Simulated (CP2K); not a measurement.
Crystal: Nb2AsC.

```
Nb As C
1.0
     3.35724    0.00000    0.00000
    -1.67862    2.90746    0.00000
     0.00000    0.00000   11.93196
Nb As C
4 2 2
Direct
  0.33333 0.66667 0.09467
  0.66667 0.33333 0.59467
  0.66667 0.33333 0.90533
  0.33333 0.66667 0.40533
  0.33333 0.66667 0.75000
  0.66667 0.33333 0.25000
  0.00000 0.00000 0.00000
  0.00000 0.00000 0.50000
```

The cell comes from a database or a generator and needn't be the stable form of this composition.

- Program: CP2K 2026.2
- Task: single point
- Functional: PBEsol
- Potentials or basis: POTENTIAL_UZH Nb GTH-PBE-q13, As GTH-PBE-q5, C GTH-PBE-q4; TZVP-MOLOPT-PBE-GTH basis
- Density cutoff: 6123 eV
- k mesh: 9 × 9 × 3
- Occupations: fermi-dirac, width 0.05 eV
- Spin: no spin polarisation

On this cell: pressure -4.5 GPa; largest force 0.378 eV/Å; band gap on the k mesh none (metal or under the smearing width).

The same run follows on a disturbed copy (atoms moved at random, drawn with an rms of 0.05 Å):

```xyz
8
Lattice="3.3572 0.0000 0.0000 -1.6786 2.9075 0.0000 0.0000 0.0000 11.9320" Properties=species:S:1:pos:R:3 pbc="T T T"
Nb   -0.0382    1.9365    1.1223
Nb    1.6976    0.9904    7.1019
Nb    1.6851    0.9162   10.8193
Nb   -0.0109    1.9674    4.8143
As    0.0327    1.9701    8.9251
As    1.6876    0.9957    2.9298
C     0.0254    0.0086   -0.0446
C    -0.0214    0.0335    5.9593
```

Problem. What does the disturbed cell give?

Solution. The energy (extrapolated to zero smearing) moves by +12.1 meV/atom; pressure -4.1 GPa; largest force 0.923 eV/Å; band gap on the k mesh none (metal or under the smearing width).

Forces on the atoms (eV/Å):
```
Nb   0.702  0.123 -0.587
Nb  -0.279  0.119 -0.722
Nb   0.152  0.808 -0.261
Nb   0.030 -0.018  0.446
As  -0.143 -0.321  0.294
As  -0.288 -0.128  0.544
C   -0.564 -0.477  0.421
C    0.390 -0.106 -0.135
```

Stress tensor (GPa, compression positive):
```
-5.02  0.03 -0.14
 0.03 -4.97 -0.43
-0.14 -0.43 -2.40
```

Caveats: the potentials were made for another functional, which shifts forces and pressure; the basis of atomic orbitals isn't converged, which shifts pressures, moduli and gaps.

Of two timed runs behind this (PBEsol single point; inputs of 8 atoms), the shorter needed 77 s of wall time and the longer 1.9 min, on 3 MPI ranks of Arm Neoverse V2. Launch command: `OMP_NUM_THREADS=1 mpirun -n 3 cp2k.psmp -i nb2asc_scf.inp -o nb2asc_scf.out`. The hosts were shared with other jobs, which can slow a run.
